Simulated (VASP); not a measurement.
# NbH2 (Fm-3m) in VASP: a series of runs

One crystal, NbH2, is run at these levels: PBE; tasks: single point.

Program: VASP 6.6.1. These are calculated values, not measurements. Logs are shortened: lines on timing, memory, paths and dates and some standing lists are left out, and cuts for length are marked.

## (1) The structure

The structure is cubic, space group Fm-3m (No. 225). Conventional cell: a = 4.563 Å, b = 4.563 Å, c = 4.563 Å, α = 90.00°, β = 90.00°, γ = 90.00°. Nb (site symmetry m-3m) has 8 H at 1.98 Å as nearest neighbours. H (site symmetry -43m) has 4 Nb at 1.98 Å as nearest neighbours.

## (2) Single point, PBE

The input, INCAR:

```
SYSTEM = NbH2
PREC     = Accurate       ! precision mode
ENCUT    = 450            ! plane-wave cutoff, eV
EDIFF    = 1E-6           ! SCF threshold, eV
ISMEAR   = 1              ! smearing method
SIGMA    = 0.15           ! smearing width, eV
LREAL    = .FALSE.        ! projectors in reciprocal space
LASPH    = .TRUE.         ! aspherical terms in the spheres
NELM     = 100            ! most SCF steps
ALGO     = Normal         ! electronic algorithm
ISIF     = 2              ! what is computed and relaxed
LWAVE    = .FALSE.        ! write WAVECAR
LCHARG   = .FALSE.        ! write CHGCAR
GGA      = PE             ! functional
ADDGRID  = .FALSE.
```

The input, KPOINTS:

```
Automatic mesh
0
G
  9 9 9
  0 0 0
```

The input, POSCAR:

```
NbH2
1.0
    0.0000000000      2.2815000000      2.2815000000
    2.2815000000      0.0000000000      2.2815000000
    2.2815000000      2.2815000000      0.0000000000
Nb H
1 2
Direct
    0.0000000000      0.0000000000      0.0000000000
    0.7500000000      0.7500000000      0.7500000000
    0.2500000000      0.2500000000      0.2500000000
```

Potentials or basis: VASP PAW PBE potentials, release 64 (Nb_sv, H).

Run with:

```bash
$ cat potpaw_PBE.64/Nb_sv/POTCAR potpaw_PBE.64/H/POTCAR > POTCAR
$ mpirun -np 1 vasp_std > vasp.out
```

OUTCAR:

```text
SYSTEM = NbH2
   PREC = Accurate
   ENCUT = 450
   EDIFF = 1E-6
   ISMEAR = 1
   LREAL = .FALSE.
   LASPH = .TRUE.
   NELM = 100
   ISIF = 2
   GGA = PE

 Found     35 irreducible k-points:

 Following reciprocal coordinates:
            Coordinates               Weight
  0.000000  0.000000  0.000000      1.000000
  0.111111  0.000000  0.000000      8.000000
  0.222222  0.000000  0.000000      8.000000
  0.333333  0.000000  0.000000      8.000000
  0.444444  0.000000  0.000000      8.000000
  0.111111  0.111111  0.000000      6.000000
   k-points           NKPTS =     35   k-points in BZ     NKDIM =     35   number of bands    NBANDS=     11
   number of dos      NEDOS =    301   number of ions     NIONS =      3
   total plane-waves  NPLWV =  13824
   dimension x,y,z NGX =    24 NGY =   24 NGZ =   24
   dimension x,y,z NGXF=    48 NGYF=   48 NGZF=   48
   ions per type =               1   2
   NGX,Y,Z   is equivalent  to a cutoff of  12.37, 12.37, 12.37 a.u.
   NGXF,Y,Z  is equivalent  to a cutoff of  24.73, 24.73, 24.73 a.u.
 SYSTEM =  NbH2
   PREC   = accura    normal or accurate (medium, high low for compatibility)
   ISTART =      0    job   : 0-new  1-cont  2-samecut
   ICHARG =      2    charge: 1-file 2-atom 10-const
   ISPIN  =      1    spin polarized calculation?
   LNONCOLLINEAR =      F non collinear calculations
   LSORBIT =      F    spin-orbit coupling
   LASPH  =      T    aspherical Exc in radial PAW
   ENCUT  =  450.0 eV  33.07 Ry    5.75 a.u.   5.58  5.58  5.58*2*pi/ulx,y,z
   NELM   =    100;   NELMIN=  2; NELMDL= -5     # of ELM steps
   EDIFF  = 0.1E-05   stopping-criterion for ELM
   LREAL  =      F    real-space projection
[... 7 lines left out ...]
   TEBEG  =    0.0;   TEEND  =   0.0 temperature during run
   PSTRESS=    0.0 pullay stress
   NELECT =      15.0000    total number of electrons
   NUPDOWN=      -1.0000    fix difference up-down
   EMIN   =  10.00;   EMAX   =-10.00  energy-range for DOS
   EFERMI =   0.00;   METHOD = LEGACY
   ISMEAR =     1;   SIGMA  =   0.15  broadening in eV -4-tet -1-fermi 0-gaus
   EFERMI_NEDOS =   21; number of points for ismear=-14 and -15
   IALGO  =     38    algorithm
   IMIX   =      4    mixing-type and parameters
     AMIX     =   0.40;   BMIX     =  1.00
     AMIX_MAG =   1.60;   BMIX_MAG =  1.00
  volume/ion in A,a.u.               =       7.92        53.43
  Fermi-wavevector in a.u.,A,eV,Ry     =   1.404564  2.654241 26.841563  1.972799
  Thomas-Fermi vector in A             =   2.527113
   LORBIT       =      0    0 simple, 1 ext, 2 COOP (PROOUT), +10 PAW based schemes
   GGA     = PE    functional components
   LHFCALC =     F    Hartree Fock is set to
   AEXX    =    0.0000 exact exchange contribution
   IVDW    =     0    specifies the selected vdW correction
   LEPSILON=     F    determine dielectric tensor
   LRPA    =     F    only Hartree local field effects (RPA)
 non-spin polarized calculation
 Methfessel and Paxton  Order N= 1 SIGMA  =   0.15
  energy-cutoff  :      450.00
  volume of cell :       23.75
 maximum number of plane-waves:       534
   NGX = 11   NGY = 11   NGZ = 11

 number of electron      15.0000000 magnetization

 Free energy of the ion-electron system (eV)
  ---------------------------------------------------
  ext. energy  EPLUGINS =         0.00000000
  ---------------------------------------------------
  free energy    TOTEN  =       -17.71719730 eV

  energy without entropy =      -17.71829662  energy(sigma->0) =      -17.71756374

 E-fermi :   9.9179     XC(G=0): -12.0204

 val. band max:        9.8630059908   @ k =  -0.4444   0.2222   0.0000
 cond. band min:      10.0325666103   @ k =   0.4444   0.2222   0.0000
 fundamental gap:      0.1695606195
 Fermi energy:         9.9179305919

 k-point     1 :       0.0000    0.0000    0.0000
  band No.  band energies     occupation
      1     -45.4684      2.00000
      2     -21.2390      2.00000
      3     -21.2390      2.00000
      4     -21.2390      2.00000
      5      -0.7326      2.00000
      6       8.6285      2.00000
      7       8.6285      2.00000
      8       8.6285      2.00000
      9       8.7391      2.00000
     10      11.2236     -0.00000
     11      11.2236     -0.00000

 k-point     2 :       0.1111    0.0000    0.0000
  band No.  band energies     occupation
      1     -45.4586      2.00000
      2     -21.3223      2.00000
      3     -21.2491      2.00000
      4     -21.2491      2.00000
      5      -0.4030      2.00000
      6       6.6146      2.00000
      7       8.7900      2.00000
      8       8.7900      2.00000
      9      11.0987     -0.00000
     10      11.0987     -0.00000
     11      11.1563     -0.00000

 k-point     3 :       0.2222    0.0000    0.0000
  band No.  band energies     occupation
      1     -45.4337      2.00000
      2     -21.5282      2.00000
      3     -21.2746      2.00000
      4     -21.2746      2.00000
      5       0.4390      2.00000
      6       5.1612      2.00000
      7       9.0432      2.00000
      8       9.0432      2.00000
      9      11.0796     -0.00000
     10      11.0796     -0.00000
     11      13.6114      0.00000

 k-point     4 :       0.3333    0.0000    0.0000
  band No.  band energies     occupation
      1     -45.4052      2.00000
      2     -21.7544      2.00000
      3     -21.3034      2.00000
      4     -21.3034      2.00000
      5       1.2756      2.00000
      6       4.6019      2.00000
      7       8.9715      2.00000
      8       8.9715      2.00000
      9      11.6973     -0.00000
     10      11.6973     -0.00000
     11      14.9116      0.00000

 k-point     5 :       0.4444    0.0000    0.0000
  band No.  band energies     occupation
      1     -45.3865      2.00000
      2     -21.8979      2.00000
      3     -21.3220      2.00000
      4     -21.3220      2.00000
      5       1.5555      2.00000
      6       4.8831      2.00000
      7       8.8001      2.00000
      8       8.8001      2.00000
      9      12.4596     -0.00000
     10      12.4596     -0.00000
     11      15.0279      0.00000

 k-point     6 :       0.1111    0.1111    0.0000
  band No.  band energies     occupation
      1     -45.4554      2.00000
      2     -21.3231      2.00000
      3     -21.2658      2.00000
      4     -21.2658      2.00000
      5      -0.2868      2.00000
      6       6.2673      2.00000
      7       8.9089      2.00000
      8       8.9089      2.00000
      9      10.6577     -0.00000
     10      11.3778     -0.00000
     11      11.5626     -0.00000

 [... further k-points ...]

------------------------ aborting loop because EDIFF is reached ----------------------------------------

  FORCE on cell =-STRESS in cart. coord.  units (eV):
  Direction    XX          YY          ZZ          XY          YZ          ZX
  --------------------------------------------------------------------------------------
  -------------------------------------------------------------------------------------
  Total       -0.1679743     -0.1679743     -0.1679743      0.0000000      0.0000000     -0.0000000
  in kB      -11.3308346    -11.3308346    -11.3308346      0.0000000      0.0000000     -0.0000000
  external PRESSURE =     -11.3308346 kB  Pullay stress =       0.0000000 kB

 VOLUME and BASIS-vectors are now :
 -----------------------------------------------------------------------------
  energy-cutoff  :      450.00
  volume of cell :       23.75
      direct lattice vectors                 reciprocal lattice vectors
     0.000000000  2.281500000  2.281500000    -0.219154065  0.219154065  0.219154065
     2.281500000  0.000000000  2.281500000     0.219154065 -0.219154065  0.219154065
     2.281500000  2.281500000  0.000000000     0.219154065  0.219154065 -0.219154065

 POSITION                                       TOTAL-FORCE (eV/Angst)
 -----------------------------------------------------------------------------------
      0.00000      0.00000      0.00000        -0.000000     -0.000000     -0.000000
      3.42225      3.42225      3.42225        -0.000000      0.000000      0.000000
      1.14075      1.14075      1.14075         0.000000     -0.000000     -0.000000
 -----------------------------------------------------------------------------------
    total drift:                               -0.000000      0.000000     -0.000000

  FREE ENERGIE OF THE ION-ELECTRON SYSTEM (eV)
  ---------------------------------------------------
  free  energy   TOTEN  =       -17.7171972993 eV

  energy  without entropy=      -17.7182966198  energy(sigma->0) =      -17.71756374
```

Wall time 7.4 s (1 thread of Intel Xeon Platinum 8259CL at 2.50GHz (Skylake/Cascade Lake), shared host); peak memory 0.14 GiB.

The run converged, but some of its settings lie outside the range that counts as converged, so its numbers aren't taken as properties of the crystal.

Results:

| Property | Result |
| --- | --- |
| Free energy | -17.7172 eV |
| Pressure | -1.1 GPa |
| Band gap on the k mesh | none (metal or under the smearing width) |

## (3) Single point, PBE

INCAR is that of step 2.

KPOINTS is that of step 2.

The input, POSCAR:

```
NbH2
1.0
    0.0000000000      2.2815000000      2.2815000000
    2.2815000000      0.0000000000      2.2815000000
    2.2815000000      2.2815000000      0.0000000000
Nb H
1 2
Direct
    0.0024570000     -0.0038000000      0.0209360000
    0.7672060000      0.7617910000      0.7088750000
    0.2412590000      0.2701910000      0.2390720000
```

Potentials or basis: VASP PAW PBE potentials, release 64 (Nb_sv, H).

Run with:

```bash
$ cat potpaw_PBE.64/Nb_sv/POTCAR potpaw_PBE.64/H/POTCAR > POTCAR
$ mpirun -np 1 vasp_std > vasp.out
```

Wall time 54 s (1 thread of Intel Xeon Platinum 8259CL at 2.50GHz (Skylake/Cascade Lake), shared host); peak memory 0.21 GiB.

These settings aren't checked as converged: the numbers below hold their error.

Results:

```yaml
Free_energy: -17.6175 eV
Pressure: 0.4 GPa
Largest_force: 1.362 eV/Å
Band_gap_on_the_k_mesh: none (metal or under the smearing width)
```

## (4) The reference run

An earlier run on the cell as given: functional PBE; potentials or basis VASP PAW PBE potentials, release 64 (Nb_sv, H); cutoff 520 eV; k mesh 10 × 10 × 10; occupations fermi-dirac, width 0.05 eV; no spin polarisation.

* Pressure: -0.9 GPa
* Band gap on the k mesh: none (metal or under the smearing width)
